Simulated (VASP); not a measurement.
## BeS in VASP 6.6.1, single-point calculation

INCAR

```
NSW = 0
BMIX = 0.0001
SIGMA = 0.02
EDIFF = 1E-7
ISMEAR = -1
AMIX = 0.2
ENCUT = 520
LCHARG = .FALSE.
ISIF = 2
LREAL = Auto
METAGGA = TPSS
NBANDS = 11
IBRION = -1
NELM = 86
LASPH = .TRUE.
PREC = Accurate
LWAVE = .FALSE.
```

KPOINTS

```
KPOINTS created by Atomic Simulation Environment
0
Gamma
10 10 10
0 0 0
```

POSCAR

```
Be S
 1.0000000000000000
     0.0422352201000000    2.4343066359000001    2.4343066359000001
     2.4343066359000001    0.0422352201000000    2.4343066359000001
     2.4765418559999999    2.4765418559999999    0.0000000000000000
 Be  S
   1   1
Cartesian
 -0.0000000000000000 -0.0000000000000000  0.0082399683130899
  1.2382709279999999  1.2382709279999999  1.2089133496369102
```

The recommended PBE PAW datasets give the neutral cell 8 valence electrons.

Command

```
mpirun -np 1 vasp_std
```

Q: Predict the outcome of this run.

A: It converged. Results: gap between bands v and c on the k mesh 3.06 eV; least direct gap on the k mesh 5.57 eV; pressure 0.9 GPa; largest force 0.02 eV/Å. Band v is the last that the valence electrons fill when counted band by band, and c is the next.

OSZICAR

```
N       E                     dE             d eps       ncg     rms          rms(c)
DAV:   1     0.123237364874E+02    0.12324E+02   -0.38912E+03  3762   0.637E+02
DAV:   2    -0.152853666766E+02   -0.27609E+02   -0.26430E+02  4927   0.117E+02
DAV:   3    -0.163761967608E+02   -0.10908E+01   -0.10889E+01  4791   0.232E+01
DAV:   4    -0.163826109275E+02   -0.64142E-02   -0.64130E-02  4679   0.215E+00
DAV:   5    -0.163826581409E+02   -0.47213E-04   -0.47213E-04  4884   0.178E-01    0.713E+00
DAV:   6    -0.163361649975E+02    0.46493E-01   -0.35931E+00  3869   0.146E+01    0.464E+00
DAV:   7    -0.162986260248E+02    0.37539E-01   -0.77270E-02  4742   0.217E+00    0.326E+00
DAV:   8    -0.162448865661E+02    0.53739E-01   -0.19894E-01  4256   0.215E+00    0.252E+00
DAV:   9    -0.162741662138E+02   -0.29280E-01   -0.16153E-01  4418   0.208E+00    0.195E+00
DAV:  10    -0.162550016680E+02    0.19165E-01   -0.33740E-02  4266   0.840E-01    0.767E-01
DAV:  11    -0.162532851539E+02    0.17165E-02   -0.81994E-03  4649   0.442E-01    0.157E-01
DAV:  12    -0.162532794256E+02    0.57283E-05   -0.35246E-04  5004   0.109E-01    0.728E-02
DAV:  13    -0.162532405294E+02    0.38896E-04   -0.65656E-04  4338   0.119E-01    0.281E-02
DAV:  14    -0.162532346639E+02    0.58655E-05   -0.97135E-05  4158   0.477E-02    0.146E-02
DAV:  15    -0.162532338133E+02    0.85057E-06   -0.26739E-06  4611   0.107E-02    0.102E-02
DAV:  16    -0.162532329800E+02    0.83325E-06   -0.42171E-06  4386   0.945E-03    0.120E-03
DAV:  17    -0.162532330890E+02   -0.10895E-06   -0.17971E-07  4522   0.305E-03    0.220E-03
DAV:  18    -0.162532330837E+02    0.52815E-08   -0.27971E-08  3268   0.123E-03
   1 F= -.16253233E+02 E0= -.16253233E+02  d E =-.832836E-11
```

On sound settings PBE gives a gap of 2.97 eV on its mesh and a pressure of 0.5 GPa for the intended cell.

Timing: the VASP run behind this (2 atoms in its input) took 5 min of wall time on one MPI rank of Intel Xeon Platinum 8488C. The host was shared, so the time is rough.
